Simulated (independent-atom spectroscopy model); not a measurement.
Simulated microprobe data: single-scattering Monte Carlo (8000 tracks, Dirac elastic cross sections, Joy-Luo stopping), k-ratios against notional pure-element standards, absorption on the way out, no fluorescence or Coster-Kronig feeding. H to Be give no line.

Q: At 15 keV and take-off angle 52.5° a compound of density 7.21 g/cm³ gives the k-ratios Gd Lα 0.249, Tl Mα 0.285, Te Lα 0.393. It holds only these elements. What is its simplest formula?

A: The composition follows by iterating the matrix correction: GdTlTe₂, with mass fractions Gd 25.5 %, Tl 33.1 %, Te 41.4 %. The matrix corrections, mass fraction over k-ratio, are Gd 1.02, Tl 1.16, Te 1.05; the escaping fractions of the generated X-rays are Gd 0.93, Tl 0.73, Te 0.85.

Run: 0.71 s of CPU time on 1 thread of Intel(R) Xeon(R) Processor @ 2.60GHz (shared host), peak memory 0.87 GiB. The time includes the standards where they had not yet been cached.
